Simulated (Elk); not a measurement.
Wanted: an ASE script for an Elk 11.2.3 (patched build) run.

| Quantity | Value |
| --- | --- |
| Task | equation of state |
| Functional | BLYP |
| Dispersion | D3(BJ) |
| Potentials or basis | APW+lo converged |
| rgkmax | 10 |
| k mesh | 8 × 8 × 8 |
| Occupations | fermi-dirac, width 0.05 eV |
| Spin | no spin polarisation |
| Muffin-tin radii | Lu 2.56, N 1.65 bohr |
| gmaxvr | 20 |
| lmaxapw | 10 |
| lmaxo | 8 |
| nrmtscf | 1.5 |
| nxlo | 2 |
| lorbcnd | yes |
| nempty | 8 |
| epspot | 1e-06 |
| epsengy | 1e-05 |
| maxscl | 120 |
| tforce | yes |

LuN:

```
CELL_PARAMETERS angstrom
0.00000 2.38300 2.38300
2.38300 0.00000 2.38300
2.38300 2.38300 0.00000
ATOMIC_POSITIONS crystal
Lu 0.00000 0.00000 0.00000
N 0.50000 0.50000 0.50000
```

The input as run:

run.py

```python
from ase import Atoms
from dftd3.ase import DFTD3
from dftd4.ase import DFTD4
from ase.calculators.elk import ELK, ElkProfile

atoms = Atoms(['Lu', 'N'],
              cell=[[0.0000000000, 2.3830000000, 2.3830000000],
                    [2.3830000000, 0.0000000000, 2.3830000000],
                    [2.3830000000, 2.3830000000, 0.0000000000]],
              scaled_positions=[[0.0000000000, 0.0000000000, 0.0000000000],
                                [0.5000000000, 0.5000000000, 0.5000000000]],
              pbc=True)
params = {
    'tasks': [[0]],
    'xctype': [100, 106, 131],
    'ngridk': [8, 8, 8],
    'rgkmax': 10.0,
    'gmaxvr': 20.0,
    'lmaxapw': 10,
    'lmaxo': 8,
    'nrmtscf': 1.5,
    'nxlo': 2,
    'lorbcnd': True,
    'nempty': 8,
    'epspot': 1e-06,
    'epsengy': 1e-05,
    'maxscl': 120,
    'stype': 3,
    'swidth': 0.001837466,
    'tforce': True,
}
atoms.calc = ELK(profile=ElkProfile(command="elk", sppath="./"), directory=".", **params)
print("forces (eV/A)")
print(atoms.get_forces().round(5))
print("energy (eV)", atoms.get_potential_energy())
for name, calc in [('D3', DFTD3(method='blyp', damping='d3zero')), ('D3(BJ)', DFTD3(method='blyp', damping='d3bj')), ('D4', DFTD4(method='blyp'))]:
    copy = atoms.copy()
    copy.calc = calc
    print("dispersion", name, "energy (eV)", copy.get_potential_energy())
print("Fermi level (eV)", atoms.calc.get_fermi_level())
```

Potentials or basis: APW+lo converged.

Run with:

```sh
$ OMP_NUM_THREADS=4 python run.py
```

Results of the run:

```
Equilibrium volume                      : 13.19 Å³/atom
Bulk modulus                            : 179 GPa
Pressure derivative of the bulk modulus : 4.1
```

It took 5.2 min on 4 threads of Arm Neoverse N1, with other jobs on the host.
